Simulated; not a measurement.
# YCo2Ge2 (I4/mmm): further runs on one cell

Aim: for YCo2Ge2 (I4/mmm) in the cell below, make these runs: field gradients and densities at the nuclei; the cell as listed in the source, atoms relaxed.

Method: DFT PBE, scalar-relativistic, plane waves, PAW.

### 1 The system as given

The structure is tetragonal, space group I4/mmm (No. 139). Conventional cell: a = 3.954 Å, b = 3.954 Å, c = 10.154 Å, α = 90.00°, β = 90.00°, γ = 90.00°. Around Y (site symmetry 4/mmm) lie 8 Ge at 3.08 Å and 8 Co at 3.22 Å. Co (site symmetry -4m2) is surrounded by 4 Ge at 2.33 Å. Around Ge (site symmetry 4mm) lie 4 Co at 2.33 Å and 1 Ge at 2.60 Å.

Coordinates:

```xyz
5
Lattice="-1.9770 1.9770 5.0768 1.9770 -1.9770 5.0768 1.9770 1.9770 -5.0768" Properties=species:S:1:pos:R:3 pbc="T T T"
Y     0.0000    0.0000    0.0000
Co    0.0000    1.9770    2.5384
Co    1.9770    0.0000    2.5384
Ge    0.0000    0.0000    6.3755
Ge    0.0000    0.0000    3.7782
```

This cell comes from an earlier session at PBE: 15.874 Å³/atom at 0.01 GPa, on a 14×14×14 mesh.

### 2 Field gradients and densities at the nuclei

Contents of input.yaml:

```yaml
crystal:
  lattice:
    - [-1.9769992, 1.9769992, 5.0768420102]
    - [1.9769992, -1.9769992, 5.0768420102]
    - [1.9769992, 1.9769992, -5.0768420102]
  atoms:
    - { symbol: "Y", position: [0.0, 0.0, 0.0] }
    - { symbol: Co, position: [0.75, 0.25, 0.5] }
    - { symbol: Co, position: [0.25, 0.75, 0.5] }
    - { symbol: Ge, position: [0.6278953644, 0.6278953644, 0.0] }
    - { symbol: Ge, position: [0.3721046356, 0.3721046356, 0.0] }
basis:
  ecutwfc: 420
  ecutrho_ratio: 4
kpoints:
  mp_grid: { grid: [14, 14, 14] }
hamiltonian:
  xc: pbe
scf:
  occupations: { method: gaussian, width: 0.05 }
output:
  forces: true
  stress: true
  eigenvalues: true
  efg:
    contact_densities: true
    quadrupole_moments_barn: { Co: 0.42, Ge: -0.196 }
```

Launch:

```sh
> dft run input.yaml --threads 2 --pin off --max-ram 5120MiB --backend cpu --events-out ev --progress --plain --runs-dir out
```

What it wrote:

```text
Warning: RAYON_NUM_THREADS=2 ignored (pool sized by the plan → 2); use --threads N
basis.fft_grid_basis auto: the FFT boxes are laid along the combinations [[1, 0, 1], [0, 1, 1], [0, 0, 1]] of the cell's own vectors, 3.954, 3.954 and 5.796 Å long. The dense box has 27×27×40 points. Along the cell's own vectors, as sized, it would have 40×40×40, 2.19 times as many. Of the 16 symmetry operations that the crystal satisfies within crystal.symmetry.tolerance (time reversal apart; of a slab, those that keep its plane) the dense box along the cell's own vectors carries 16, and the one as laid loses 12 of those. basis.fft_grid_basis: typed keeps the cell's own vectors: state it where this run's energies or levels are differenced outside the engine with another run's, or held beside a run that keeps those vectors.
Y: output.efg is read without spin–orbit coupling, which moves field gradients at and beside such atoms by some per cent and up to a factor of two; PAW files take it under magnetization.noncollinear and magnetization.spin_orbit
Engine: dft, x86_64-unknown-linux-gnu
Pseudopotentials: kind: paw
Pseudopotential: Y, paw, valence charge 11, recommended cutoff 420 eV (normal), Y.paw
Pseudopotential: Co, paw, valence charge 17, recommended cutoff 420 eV (normal), Co.paw
Pseudopotential: Ge, paw, valence charge 14, recommended cutoff 420 eV (normal), Ge.paw
Functional definition: PBE
  parameter kappa = 0.804
  parameter beta = 0.06672455060314922
  exchange = pbe_x(kappa = kappa, mu = beta*pi^2/3)
  correlation = pbe_c(beta = beta)
Crystal: 5 atoms, lattice volume = 79.372 Å³
Basis set: ecut = 420 eV, 1573 PW (Γ), FFT grids on a1+a3, a2+a3, a3, exchange–correlation on 54×54×80 points (8 copies of the dense FFT grid, shifted against one another)
Bands: 44, of which v1, the nominal top of the filled ones, is band 37 counted from 1 (36 counted from 0)
Symmetry: 16 space group operations
Space group: I4/mmm (ITA 139), of the structure as read, at distance tolerance 4.3e-5 Å
k-points: 244 of 2744
Non-local potential: Y, projectors of the file, l = 0: 3, l = 1: 2, l = 2: 2, l = 3: 1
Non-local potential: Co, projectors of the file, l = 0: 3, l = 1: 2, l = 2: 3, l = 3: 1
Non-local potential: Ge, projectors of the file, l = 0: 2, l = 1: 2, l = 2: 3, l = 3: 1
PAW form: soft (Blöchl's): semilocal exchange-correlation on the pseudo side does not see the compensation charge
PAW one-centre angular grid: Y, 590 points (default); XC on 64 Gauss nodes
PAW one-centre angular grid: Co, 590 points (default); XC on 64 Gauss nodes
PAW one-centre angular grid: Ge, 590 points (default); XC on 64 Gauss nodes
Initial density: superposition of atomic densities (neutral atoms: chi_scale 0, normalization atom), corrected by the library's trained network
Initial wavefunctions: pseudopotential atomic-orbital guess
Functional: x = pbe(κ = 0.804, μ = 0.2195149727645171), c = pbe(β = 0.06672455060314922)
SCF iter   1: F=—  HF=-22693.998996 eV  |F-HF|=—  |Δ(HF+E_count)|=         —  Δρ=3.77e-3  dr2=7.65e-3  ethr=1.77e-3  ⟨swp⟩=6.1  Hψ=37037  notcnv=0  defer=39
preconditioner: auto → Kerker (q_TF=auto, 2.691 Å⁻¹)  [metal: Δε(μ)=0.006 eV  Ē_g=15.668 eV  σ=0.050 eV  W_gap=0.07  n_scr=32 (ndim 8)  ℏωp=30.9 eV  f_vac=0.000  D(μ)=3.48/eV (n_scr^D=32)]
SCF iter   2: F=—  HF=-22693.998778 eV  |F-HF|=—  |Δ(HF+E_count)|=   2.18e-4  Δρ=1.47e-3  dr2=2.79e-3  ethr=1.05e-5  ⟨swp⟩=2.0  Hψ=14520  notcnv=0  defer=122
SCF iter   3: F=—  HF=-22693.998489 eV  |F-HF|=—  |Δ(HF+E_count)|=   2.88e-4  Δρ=5.11e-4  dr2=6.44e-4  ethr=3.82e-6  ⟨swp⟩=1.1  Hψ=10344  notcnv=0  defer=122
SCF iter   4: F=—  HF=-22693.998358 eV  |F-HF|=—  |Δ(HF+E_count)|=   1.31e-4  Δρ=1.68e-4  dr2=3.10e-5  ethr=8.82e-7  ⟨swp⟩=2.0  Hψ=13297  notcnv=0  defer=122
SCF iter   5: F=—  HF=-22693.998373 eV  |F-HF|=—  |Δ(HF+E_count)|=   1.50e-5  Δρ=7.49e-5  dr2=2.94e-6  ethr=4.24e-8  ⟨swp⟩=2.0  Hψ=16831  notcnv=0  defer=122
SCF iter   6: F=—  HF=-22693.998372 eV  |F-HF|=—  |Δ(HF+E_count)|=   1.76e-6  Δρ=2.60e-5  dr2=4.06e-7  ethr=4.03e-9  ⟨swp⟩=2.0  Hψ=16371  notcnv=0  defer=122
SCF iter   7: F=—  HF=-22693.998372 eV  |F-HF|=—  |Δ(HF+E_count)|=   5.33e-8  Δρ=1.48e-5  dr2=1.45e-7  ethr=1.37e-10  ⟨swp⟩=8.0  Hψ=39595  notcnv=0
SCF iter   8: F=-22693.998372 eV  HF=-22693.998372 eV  |F-HF|=4.83e-9  |Δ(HF+E_count)|=   9.70e-9  Δρ=3.76e-6  dr2=6.66e-9  ethr=1.37e-10  ⟨swp⟩=4.1  Hψ=31610  notcnv=0
SCF 1 converged in 8 iterations: F = -22693.998372 eV  dr2 = 6.66e-9
SCF converged after 8 iterations
Free energy (F): -22693.998372 eV
Harris-Foulkes:  -22693.998372 eV  (|F-HF|=4.83e-9)
Internal energy: -22693.994068 eV  (E = F + TS)
E sigma→0 (E₀):  -22693.996220 eV
Entropy (-TS):   -0.004304 eV (-0.861 meV/atom)
Fermi energy:    14.425110 eV
--- Per-component energies (eV) ---
  E_band       = -820.297416
  E_kinetic    = 1442.577816
  E_local      = -12432.677472  (includes V_loc(G=0)·N_el)
  E_nonlocal   = 1801.979599
  E_hartree    = 5388.623342
  E_xc         = -645.743419
  E_vxc        = -743.255615  (∫ρ·V_xc dr)
  E_paw        = -9900.766081  (= ΣΔE_a)
  E_vpaw       = -1666.159760  (= ΣTr[D̂ρ^β])
  E_aug_tail   = 0.000760  (compensation charges beyond the density's cutoff)
  E_ewald      = -8347.988612
  E_smearing   = -0.004304  (= −TS)
  E_closure    = -0.000000  (closes the sum)
  Σ components = -22693.998372   (vs F -22693.998372, Δ=0.00e0)
--- Forces (eV/Å), atoms counted from 1 ---
  atom   1  Y     -0.00000000     0.00000000     0.00000000
  atom   2  Co     0.00000000    -0.00000000     0.00000000
  atom   3  Co     0.00000000    -0.00000000     0.00000000
  atom   4  Ge     0.00000000     0.00000000    -0.00033142
  atom   5  Ge    -0.00000000     0.00000000     0.00033142
  max |Σ_I F_I| component: 6.94e-18 eV/Å
--- Stress (GPa, compression-positive) ---
        0.015519      -0.000000       0.000000
       -0.000000       0.015519       0.000000
       -0.000000      -0.000000      -0.005984
  P = ⅓ Tr σ = 0.0084 GPa (0.084 kbar)
--- PAW observables at the nuclei: V_zz in 10²¹ V/m², potentials from the cell's mean, atoms counted from 1 ---
  atom   1  Y  V_zz =    -2.630032   η = 0.0000   by run symmetry: allowed
            electrostatic potential = -5719.550599 V   contact ρ = 443888.101066 e/Å³
  atom   2  Co V_zz =    -2.290295   η = 0.0000   by run symmetry: allowed   C_q = -23.2592 MHz
            electrostatic potential = -3389.831210 V   contact ρ = 114687.333035 e/Å³
  atom   3  Co V_zz =    -2.290295   η = 0.0000   by run symmetry: allowed   C_q = -23.2592 MHz
            electrostatic potential = -3389.831210 V   contact ρ = 114687.333035 e/Å³
  atom   4  Ge V_zz =    +6.401734   η = 0.0000   by run symmetry: allowed   C_q = -30.3395 MHz
            electrostatic potential = -4328.055590 V   contact ρ = 210247.136526 e/Å³
  atom   5  Ge V_zz =    +6.401734   η = 0.0000   by run symmetry: allowed   C_q = -30.3395 MHz
            electrostatic potential = -4328.055590 V   contact ρ = 210247.136526 e/Å³
--- Band table (eV; the first three rows and the last of 244) ---
  k-point 0: bands = ["-80.2980", "-80.2900", "-43.6723", "-43.6723", "-43.6257", "-43.6257", "-43.5207", "-43.5110", "-28.1169", "-9.8761", "-9.8325", "-9.8325", "-9.7733", "-9.7733", "-9.7649", "-9.7619", "-9.7498", "-9.7343", "-9.7338", "-8.1094", "-8.1094", "-8.1058", "2.8996", "6.7435", "8.7556", "11.3801", "11.3801", "11.7558", "11.8502", "12.5511", "12.5511", "13.2791", "13.3643", "13.6699", "13.6699", "13.7433", "13.9732", "14.2917", "16.7473", "16.7473", "17.3563", "18.5665", "18.8302", "19.1943"]
  k-point 1: bands = ["-80.2978", "-80.2902", "-43.6726", "-43.6698", "-43.6283", "-43.6255", "-43.5204", "-43.5112", "-28.1162", "-9.8761", "-9.8329", "-9.8320", "-9.7737", "-9.7732", "-9.7646", "-9.7613", "-9.7510", "-9.7349", "-9.7327", "-8.1175", "-8.1149", "-8.1046", "2.9919", "6.7256", "8.8455", "11.2023", "11.3796", "11.7790", "11.9034", "12.2639", "12.6196", "13.2682", "13.3736", "13.6019", "13.6408", "13.6935", "13.9627", "14.4053", "15.9295", "16.9286", "17.7856", "18.6331", "18.7654", "19.3579"]
  k-point 2: bands = ["-80.2972", "-80.2907", "-43.6734", "-43.6627", "-43.6355", "-43.6249", "-43.5197", "-43.5118", "-28.1143", "-9.8760", "-9.8341", "-9.8312", "-9.7747", "-9.7728", "-9.7637", "-9.7596", "-9.7539", "-9.7368", "-9.7300", "-8.1389", "-8.1305", "-8.1008", "3.2535", "6.6855", "9.0762", "10.8062", "11.3844", "11.6174", "11.8568", "12.0029", "12.7474", "13.2482", "13.3612", "13.4781", "13.5647", "13.5658", "13.9494", "14.5557", "15.1241", "17.3912", "18.0342", "18.1535", "18.6262", "19.4781"]
  k-point 243: bands = ["-80.2979", "-80.2899", "-43.6723", "-43.6723", "-43.6257", "-43.6257", "-43.5207", "-43.5110", "-28.1167", "-9.8795", "-9.8385", "-9.8385", "-9.7704", "-9.7667", "-9.7667", "-9.7566", "-9.7423", "-9.7418", "-9.7269", "-8.1236", "-8.1100", "-8.1100", "4.1533", "4.3438", "10.0332", "11.3584", "11.3584", "11.8724", "12.0098", "12.2956", "12.2956", "12.4002", "13.7466", "14.0493", "14.0493", "14.2917", "14.4477", "15.2365", "17.1566", "17.1566", "17.2621", "17.2893", "18.1277", "19.0191"]
```

Wall time 47 s (2 threads of Intel Xeon at 2.50GHz (Skylake/Cascade Lake), shared host); peak memory 0.9 GiB.

In short: volume 15.874 Å³/atom, pressure 0.01 GPa, metallic.

| site | Vzz (10²¹ V/m²) | η | isotope | CQ (MHz) |
| --- | --- | --- | --- | --- |
| Y1 | -2.630 | 0.00 | - | - |
| Co2 | -2.290 | 0.00 | 59Co | -23.26 |
| Co3 | -2.290 | 0.00 | 59Co | -23.26 |
| Ge4 | 6.402 | 0.00 | 73Ge | -30.34 |
| Ge5 | 6.402 | 0.00 | 73Ge | -30.34 |

[end of part 1 of 2]
